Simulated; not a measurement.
The system is MnO2.

```
Mn O
1.0
     2.85658    0.00000    0.00000
    -1.42829    2.47387    0.00000
     0.00000    0.00000    4.60137
Mn O
1 2
Direct
  0.00000 0.00000 0.50000
  0.33333 0.66667 0.70629
  0.66667 0.33333 0.29371
```

Measurements of this composition are mostly on another form, of space group No. 136.

| Quantity | Value |
| --- | --- |
| Program | unnamed code |
| Task | relaxation of cell and atoms |
| Functional | PBE0 |
| Potentials or basis | built-in PAW |
| Cutoff | 420 eV (not typed: the program's choice for these potentials) |
| k mesh | 6 × 6 × 4 |
| Occupations | fermi-dirac, width 0.05 eV |
| Spin | collinear spin, ferromagnetic start |
| Starting moments | [4.0, 0.0, 0.0] μB |

At the start: volume 10.84 Å³/atom.

Question: Where does the relaxation end?

Answer: It ends after 26 steps and the volume is 12.61 Å³/atom (+16.3 %); space group P-3m1 (No. 164, to 0.05 Å); moment 3.00 μB per cell.

Step by step:
| step | energy change (eV) | largest force (eV/Å) | volume (Å³) |
| --- | --- | --- | --- |
| 1 | 0.0000 | 0.4505 | 32.52 |
| 2 | -0.0127 | 0.0932 | 33.80 |
| 3 | -0.0144 | 0.0307 | 33.81 |
| 4 | -0.0145 | 0.0014 | 33.80 |
| 5 | -0.0231 | 0.0028 | 33.80 |
| 6 | -0.0230 | 0.0085 | 34.49 |
| 7 | -0.0210 | 0.0110 | 35.09 |
| 8 | -0.0211 | 0.0006 | 35.08 |
| 9 | -0.0284 | 0.0004 | 35.08 |
| 10 | -0.0275 | 0.0009 | 35.54 |
| 11 | -0.0257 | 0.0066 | 36.03 |
| 12 | -0.0304 | 0.0076 | 36.03 |
| 13 | -0.0292 | 0.0019 | 36.45 |
| 14 | -0.0283 | 0.0031 | 36.70 |
| 15 | -0.0311 | 0.0036 | 36.70 |
| 16 | -0.0302 | 0.0006 | 36.98 |
| 17 | -0.0295 | 0.0010 | 37.16 |
| 18 | -0.0315 | 0.0015 | 37.16 |
| 19 | -0.0310 | 0.0004 | 37.33 |
| 20 | -0.0304 | 0.0005 | 37.50 |
| 21 | -0.0316 | 0.0010 | 37.50 |
| 22 | -0.0308 | 0.0014 | 37.72 |
| 23 | -0.0317 | 0.0016 | 37.72 |
| 24 | -0.0312 | 0.0014 | 37.88 |
| 25 | -0.0314 | 0.0000 | 37.82 |
| 26 | -0.0318 | 0.0001 | 37.82 |

Final structure:
```xyz
3
Lattice="2.8457 0.0000 0.0000 -1.4229 2.4645 0.0000 0.0000 0.0000 5.3931" Properties=species:S:1:pos:R:3 pbc="T T T"
Mn    0.0000    0.0000    2.6966
O     0.0000    1.6430    3.6324
O     1.4229    0.8215    1.7607
```

Caveat: the k mesh is coarse (spacing up to 0.42 Å⁻¹), so the values aren't converged, least of all with exact exchange; the magnetic or orbital state may not be the lowest; the volume moved by over 15 %; the plane-wave basis is chosen anew once the cell has moved, so the energies of steps on either side of that aren't comparable; the pressure holds a Pulay correction of +0.5 GPa for the finite cutoff; a cell with one magnetic atom can't hold antiferromagnetic order, which such compounds often take; the PAW data sets come from PBE, with cores solved anew for the run's functional, which leaves a small shift of forces and pressure.

The PBE0 cell relaxation behind this (3 atoms in its input) took 7.7 min of wall time on one NVIDIA H100 GPU, with 2 threads of AMD EPYC 7R13 (Zen 3). The host was shared with other jobs. The program was a development build.
